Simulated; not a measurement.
Set up this calculation, as the native input.

- Task: band structure
- Functional: PBE
- Potentials or basis: built-in PAW
- Cutoff: 420 eV (not typed: the program's choice for these potentials)
- k mesh: 9 × 9 × 5
- Occupations: fermi-dirac, width 0.05 eV
- Spin: no spin polarisation
- Path: [["G", "M", "K", "G", "A", "L", "H", "A"], ["L", "M"], ["K", "H"]]
- Points for each segment of the path: 14

TiSe2:

```xyz
3
Lattice="3.5360 0.0000 0.0000 -1.7680 3.0623 0.0000 0.0000 0.0000 6.0040" Properties=species:S:1:pos:R:3 pbc="T T T"
Se    1.7680    1.0208    4.4718
Se    0.0000    2.0415    1.5322
Ti    0.0000    0.0000    0.0000
```

The input as run:

input.yaml

```yaml
crystal:
  lattice:
    - [3.536, 0.0, 0.0]
    - [-1.768, 3.0622658278, 0.0]
    - [0.0, 0.0, 6.004]
  atoms:
    - { symbol: Se, position: [0.6666666667, 0.3333333333, 0.7448] }
    - { symbol: Se, position: [0.3333333333, 0.6666666667, 0.2552] }
    - { symbol: Ti, position: [0.0, 0.0, 0.0] }
hamiltonian:
  xc: pbe
  pseudopotentials: { kind: paw }
kpoints:
  mp_grid: { grid: [9, 9, 5] }
  band_path:
    path:
      - [[0.0, 0.0, 0.0], [0.5, 0.0, 0.0], [0.3333333333, 0.3333333333, 0.0], [0.0, 0.0, 0.0], [0.0, 0.0, 0.5], [0.5, 0.0, 0.5], [0.3333333333, 0.3333333333, 0.5], [0.0, 0.0, 0.5]]
      - [[0.5, 0.0, 0.5], [0.5, 0.0, 0.0]]
      - [[0.3333333333, 0.3333333333, 0.0], [0.3333333333, 0.3333333333, 0.5]]
    npoints: 14
scf:
  occupations: { method: fermi_dirac, width: 0.05 }
  n_extra_bands: 7
output:
  forces: true
  stress: true
  eigenvalues: true
  fatbands: true
```

Potentials or basis: built-in PAW.

The run is started by

```bash
$ dft run input.yaml --threads 2 --pin off --max-ram 5632MiB --backend cpu --events-out ev --progress --plain --runs-dir out
```

Results of the run:

| Quantity | Value |
| --- | --- |
| Pressure | 1.5 GPa |
| Largest force | 0.072 eV/Å |
| Band gap on the k mesh | none (metal or under the smearing width) |

Caveat: this functional lacks dispersion, which binds the layers, so the pressure and a relaxed spacing across them are unreliable.

Run time: 5.8 s on 2 threads of Arm Neoverse V2, on a shared host, peak memory 0.38 GiB.
